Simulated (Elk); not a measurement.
**Bi2Se3 (Paraguanajuatite) in Elk: the effect of functional**

The system is Bi2Se3 (Paraguanajuatite).

```
Bi Se
1.0
     2.07150    1.19598    9.54533
    -2.07150    1.19598    9.54533
     0.00000   -2.39196    9.54533
Bi Se
2 3
Direct
  0.59920 0.59920 0.59920
  0.40080 0.40080 0.40080
  0.78830 0.78830 0.78830
  0.21170 0.21170 0.21170
  0.00000 0.00000 0.00000
```

Alike in all runs:

* Program: Elk 11.2.3 (patched build)
* Task: band structure
* Potentials or basis: APW+lo
* rgkmax: 8
* k mesh: 8 × 8 × 8
* Occupations: fermi-dirac, width 0.05 eV
* Spin: no spin polarisation

```csv
functional,gap on the mesh (eV)
PBEsol,0.14
LDA,0.09
TB-mBJ,?
```

What does the run with functional TB-mBJ give?

gap on the mesh 0.70 eV.

Caveats: spin-orbit coupling is left out, which as a rule narrows the gap of such compounds by several tenths of an eV; some core charge leaks from the spheres; this is a model potential without an energy functional, so only levels have meaning (some runs).

Runs at the PBE level aren't shown here.

Wall times with 5 atoms in the input: LDA band structure, 1.8 min; PBEsol band structure, 2 min; TB-mBJ band structure, 31 min. They ran on 8 threads of Arm Neoverse V1. Launch command: `OMP_NUM_THREADS=8 elk`. The times give a sense of scale, and aren't a controlled comparison. The hosts were shared with other jobs.
